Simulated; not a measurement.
Crystal: SrB6.

```
CELL_PARAMETERS angstrom
4.19000 0.00000 0.00000
0.00000 4.19000 0.00000
0.00000 0.00000 4.19000
ATOMIC_POSITIONS crystal
Sr 0.00000 0.00000 0.00000
B 0.50000 0.79300 0.50000
B 0.50000 0.20700 0.50000
B 0.79300 0.50000 0.50000
B 0.20700 0.50000 0.50000
B 0.50000 0.50000 0.79300
B 0.50000 0.50000 0.20700
```

* Program: an electronic-structure code
* Task: single point
* Functional: PBEsol
* Potentials or basis: built-in PAW
* Cutoff: 420 eV (not typed: the program's choice for these potentials)
* k mesh: 6 × 6 × 6
* Occupations: fermi-dirac, width 0.05 eV
* Spin: no spin polarisation

On this cell: pressure -0.5 GPa; largest force 0.952 eV/Å; band gap on the k mesh 0.08 eV, direct.

The same run follows on a disturbed copy (atoms moved at random, drawn with an rms of 0.05 Å):

```
CELL_PARAMETERS angstrom
4.19000 0.00000 0.00000
0.00000 4.19000 0.00000
0.00000 0.00000 4.19000
ATOMIC_POSITIONS crystal
Sr 0.99416 0.99645 0.00870
B 0.52148 0.79730 0.49805
B 0.50892 0.21304 0.50587
B 0.79064 0.49583 0.49690
B 0.21642 0.49803 0.50364
B 0.50637 0.50323 0.79130
B 0.50705 0.50679 0.20058
```

**Question.** What changes?

**Answer.** The energy moves by +21.9 meV/atom; pressure 0.5 GPa; largest force 2.820 eV/Å; band gap on the k mesh 0.10 eV, direct.

Forces on the atoms (eV/Å):
```
Sr   0.224  0.072 -0.102
B   -1.045  0.885  0.141
B   -0.104 -1.710 -0.618
B    2.800  0.313  0.125
B   -1.489  0.370 -0.482
B   -0.073  0.290  1.068
B   -0.314 -0.220 -0.131
```

Stress tensor (GPa, compression positive):
```
 1.92 -0.77  0.62
-0.77  0.42  1.09
 0.62  1.09 -0.78
```

Caveats: the PAW data sets come from PBE, with cores solved anew for the run's functional, which leaves a small shift of forces and pressure.

A k mesh can miss the band edges.

Of two timed runs behind this (PBEsol single point; inputs of 7 atoms), the shorter took 0.71 s of wall time and the longer 4.7 s, on 4 threads of Arm Neoverse V2. Launch command: `dft run input.yaml --threads 4 --pin off --max-ram 11264MiB --backend cpu --events-out ev --progress --plain --runs-dir out`. The hosts were shared, so the times are rough. The program was a development build.
